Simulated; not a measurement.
## BaZn₂P₂

```
CELL_PARAMETERS angstrom
-2.00950 2.00950 6.61400
2.00950 -2.00950 6.61400
2.00950 2.00950 -6.61400
ATOMIC_POSITIONS crystal
Ba 0.00000 0.00000 0.00000
Zn 0.75000 0.25000 0.50000
Zn 0.25000 0.75000 0.50000
P 0.36070 0.36070 0.00000
P 0.63930 0.63930 0.00000
```

Atom numbers follow the list: Ba1, Zn2, Zn3, P4, P5.

The cell is COD entry 7221353, as deposited and not checked against the literature; nothing was relaxed.

Spin–orbit coupling is left out, though it moves levels of the heavy atoms by tenths of an eV or more.

All numbers are computed: DFT, PBE, all-electron LAPW, scalar-relativistic; DFT, PBE, PAW with the program's default frozen-core files, scalar-relativistic.

For LAPW: a Γ-centred 9×9×12 k mesh, Fermi–Dirac smearing of 0.05 eV, basis error target 1 meV/atom, no spin polarisation; this mesh doesn't keep the crystal's whole symmetry, which leaves small spurious terms. PAW takes a cutoff of 420 eV at this cell. The runs share mesh, smearing and spin set-up. Values come from LAPW unless marked.

```yaml
Pressure_at_this_cell: 0.39 GPa
Band_gap: none at this level of theory (metallic, semimetallic, or a small gap that the functional closes)
Stress_xx_yy_zz_compression_positive: 0.41, 0.41, 0.35 GPa
Density_of_states_at_the_Fermi_level_0.2_eV_bin: 0.05 states/eV per cell
Löwdin_charges_with_0.89_e_of_the_cell_spilling_out_of_the_atomic_basis_so_their_sizes_and_signs_hang_on_that_basis: Ba1 1.62, Zn2 1.18, P4 -1.54 e
Bader_charges_from_the_PAW_run: Ba1 +1.34, Zn2 +0.53, P4 -1.21 e
Volume_per_atom: 21.37 Å³
```

Run times: of two timed runs behind this (inputs of 5 atoms), the shorter needed 63 s of wall time and the longer 4.1 min, on 2 threads (processor not recorded). The program was a development build.
